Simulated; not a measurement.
## EuNbO3: what a change of kpoints.mp_grid.grid, scf.max_iter does

All numbers are calculated (PBEsol+U (Eu 6 eV), collinear spin, no spin-orbit coupling; PAW set soft_2, 420 eV, k-mesh 8×8×8), not measured. These are the settings of the reference run.

Cell:

```yaml
crystal:
  lattice:
    - [4.01642, 0.00000, 0.00000]
    - [0.00000, 4.01642, 0.00000]
    - [0.00000, 0.00000, 4.01642]
  atoms:
    - { symbol: Eu, position: [0.50000, 0.50000, 0.50000] }
    - { symbol: Nb, position: [0.00000, 0.00000, 0.00000] }
    - { symbol: O, position: [0.50000, 0.00000, 0.00000] }
    - { symbol: O, position: [0.00000, 0.50000, 0.00000] }
    - { symbol: O, position: [0.00000, 0.00000, 0.50000] }
```

The reference run of this cell is solved again as a single point with these keys changed:

| key | reference run | changed run |
| --- | --- | --- |
| kpoints.mp_grid.grid | [8, 8, 8] | [8, 7, 9] |
| scf.max_iter | not typed | 75 |

Task: How far do the results move?

Result: 

| quantity | reference run | changed run |
| --- | --- | --- |
| energy, changed less reference (meV an atom) | 0 | -2.9 |
| pressure (GPa) | 0.0 | -0.1 |
| largest force (eV/Å) | 0.00 | 0.00 |
| gap on the mesh (eV) | 0.00 | 0.00 |
| moment of the cell (μB) | 7.02 | 7.01 |

The energy moves by 2.9 meV an atom (0.01 eV for the cell). It took 14 iterations. The change was made on purpose as a fault (a mesh that breaks the symmetry); the changed values aren't properties of EuNbO3.

Caveats: the reference run: bands were filled unevenly over the k points at some point of the run; the reference run: open f or d shells may hold a state above the lowest; a single point, atoms not relaxed again.

Of two timed runs behind this (inputs of 5 atoms), the shorter needed 6.5 s of wall time and the longer 11 s, on 8 threads of Arm Neoverse V1. Of these: PBEsol+U cell relaxation, 11 s. Launch command: `dft run input.yaml --threads 8 --pin off --max-ram 14336MiB --backend cpu --events-out ev --progress --plain --runs-dir out`. The hosts were shared, so the times are rough. The program was a development build.
